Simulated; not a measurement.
## EuZn₂As₂

Method: PBE, scalar-relativistic; collinear spin; PAW, 420 eV, Γ-centred 8×8×4 mesh, 0.05 eV Gaussian smearing; PAW files: the program's generated set soft_2.

```
CELL_PARAMETERS angstrom
4.25159 0.00000 0.00000
-2.12579 3.68198 0.00000
0.00000 0.00000 7.04337
ATOMIC_POSITIONS crystal
As 0.66667 0.33333 0.73629
As 0.33333 0.66667 0.26371
Eu 0.00000 0.00000 0.00000
Zn 0.66667 0.33333 0.36523
Zn 0.33333 0.66667 0.63477
```

The chain of runs began from a structure of the Materials Project database, expanded in volume; all values here are this work's own. Such entries can be computed or ordered models and not known phases.

Magnetic state: ferromagnetic, site spin moments Eu 6.77 μB.

The cell has space group P-3m1 (read at 0.01 Å). In it the stress is 0.01, 0.01, 0.00, 0.00, 0.00, 0.00 GPa and the largest force component 0.007 eV/Å. Each change below starts from this cell, without further relaxation. Stress is in GPa, positive in compression, in the order xx, yy, zz, yz, xz, xy; energies are counted from the cell above and are free energies with the smearing's entropy, which match forces and stress in a metal.

**Question.** What happens when atom 5 (Zn) is moved by 0.20 Å along y?

**Answer.** The energy changes by 98.4 meV per cell, and the force on it along the shift is -1.089 eV/Å (−F/u = 5.44 eV/Å²). Stress: -0.50, 1.70, 0.13, 0.84, 0.00, 0.00.
| atom | Fx (eV/Å) | Fy | Fz |
| --- | --- | --- | --- |
| As1 | 0.000 | 1.024 | 0.147 |
| As2 | 0.000 | -0.034 | 0.028 |
| Eu3 | 0.000 | 0.019 | 0.006 |
| Zn4 | 0.000 | 0.079 | -0.013 |
| Zn5 | 0.000 | -1.089 | -0.168 |

**Question.** What happens when atom 4 (Zn) is moved by 0.12 Å along x?

**Answer.** The energy changes by 29.5 meV per cell, and the force on it along the shift is -0.497 eV/Å (−F/u = 4.15 eV/Å²). Stress: 0.28, 0.09, 0.05, -0.07, -0.37, 0.48.
```
atom  Fx (eV/Å)      Fy      Fz
 As1     -0.018  -0.001  -0.013
 As2      0.460   0.078  -0.040
 Eu3      0.016  -0.003  -0.003
 Zn4     -0.497  -0.078   0.054
 Zn5      0.039   0.004   0.002
```

**Question.** What stress follows from an engineering strain of -2 % in yy, atoms carried along?

**Answer.** 0.65, 2.44, 0.71, 0.32, 0.00, 0.00 GPa; the energy changes by 16.4 meV per cell.
| atom | Fx (eV/Å) | Fy | Fz |
| --- | --- | --- | --- |
| As1 | 0.000 | 0.050 | 0.009 |
| As2 | 0.000 | -0.050 | -0.009 |
| Eu3 | 0.000 | 0.000 | 0.000 |
| Zn4 | 0.000 | 0.068 | 0.021 |
| Zn5 | 0.000 | -0.068 | -0.021 |
The change of the stress over the strain gives a clamped-atom stiffness of about 122 GPa for this component, a secant value that lies under the elastic constant in tension and over it in compression, by several per cent for each per cent of strain.
In a harmonic crystal the energy would rise by V(½Cε² − σ₀ε), with σ₀ the stress of the unstrained cell, = 16.9 meV, close to the run's value; the rest has the sign of the anharmonic part, which a secant stiffness overstates.

**Question.** What stress follows from an engineering strain of 1 % in xx, atoms carried along?

**Answer.** -1.07, -0.31, -0.31, 0.12, 0.00, 0.00 GPa; the energy changes by 3.7 meV per cell.
```tsv
atom	Fx (eV/Å)	Fy	Fz
As1	0.000	0.018	-0.012
As2	0.000	-0.018	0.012
Eu3	0.000	0.000	0.000
Zn4	0.000	0.025	-0.002
Zn5	0.000	-0.025	0.002
```
The change of the stress over the strain gives a clamped-atom stiffness of about 108 GPa for this component, a secant value that lies under the elastic constant in tension and over it in compression, by several per cent for each per cent of strain.
In a harmonic crystal the energy would rise by V(½Cε² − σ₀ε), with σ₀ the stress of the unstrained cell, = 3.6 meV, which matches.

**Question.** All atoms and the cell are disturbed at random:
```xyz
5
Lattice="4.2486 -0.0706 0.0271 -2.1855 3.6863 -0.0200 0.0450 -0.0122 7.0862" Properties=species:S:1:pos:R:3 pbc="T T T"
As    2.1220    1.1536    5.2176
As    0.0499    2.3677    1.8213
Eu    0.0235    0.0387    0.0072
Zn    2.0829    1.1719    2.6009
Zn   -0.0622    2.4748    4.5398
```
Give the energy change, the stress and the forces.

**Answer.** 97.6 meV per cell; stress 0.32, 1.61, -0.39, 0.46, -0.87, 1.36 GPa. Spin moments: Eu 6.74 μB.
```tsv
atom	Fx (eV/Å)	Fy	Fz
As1	-0.056	0.378	-0.036
As2	-0.503	0.399	0.350
Eu3	-0.020	-0.261	-0.052
Zn4	0.358	-0.183	0.008
Zn5	0.221	-0.333	-0.270
```

**Question.** All atoms and the cell are disturbed at random:
```xyz
5
Lattice="4.2215 0.0337 -0.0302 -2.0815 3.6915 -0.0035 -0.0500 -0.0356 6.9019" Properties=species:S:1:pos:R:3 pbc="T T T"
As    2.1137    1.2428    5.0671
As    0.0346    2.4830    1.8069
Eu   -0.0140    0.0029   -0.0591
Zn    2.1181    1.2848    2.5086
Zn   -0.0726    2.3659    4.4129
```
Give the energy change, the stress and the forces.

**Answer.** 85.7 meV per cell; stress 2.04, 0.17, 2.19, -0.22, 0.59, -0.48 GPa. Spin moments: Eu 6.73 μB.
| atom | Fx (eV/Å) | Fy | Fz |
| --- | --- | --- | --- |
| As1 | -0.512 | -0.421 | 0.069 |
| As2 | -0.137 | 0.117 | -0.067 |
| Eu3 | 0.158 | 0.027 | 0.454 |
| Zn4 | 0.096 | -0.150 | -0.200 |
| Zn5 | 0.396 | 0.427 | -0.255 |

Without a U the 4f levels of Eu lie too near the Fermi level, so their share of the states there, and what hangs on it, is overstated. Spin–orbit coupling, which matters for such heavy elements, is left out. The run wasn't fully tested for a lower electronic state. Site moments are of spin, integrated over atomic spheres.

Run times: 7 timed runs behind this (inputs of 5 atoms) took 24 to 70 s of wall time each (median 40 s), on 4 threads of Arm Neoverse V2. Launch command: `dft run input.yaml --threads 4 --pin off --max-ram 7168MiB --backend cpu --events-out ev --progress --plain --runs-dir out`. The hosts were shared, and the program was a development build.
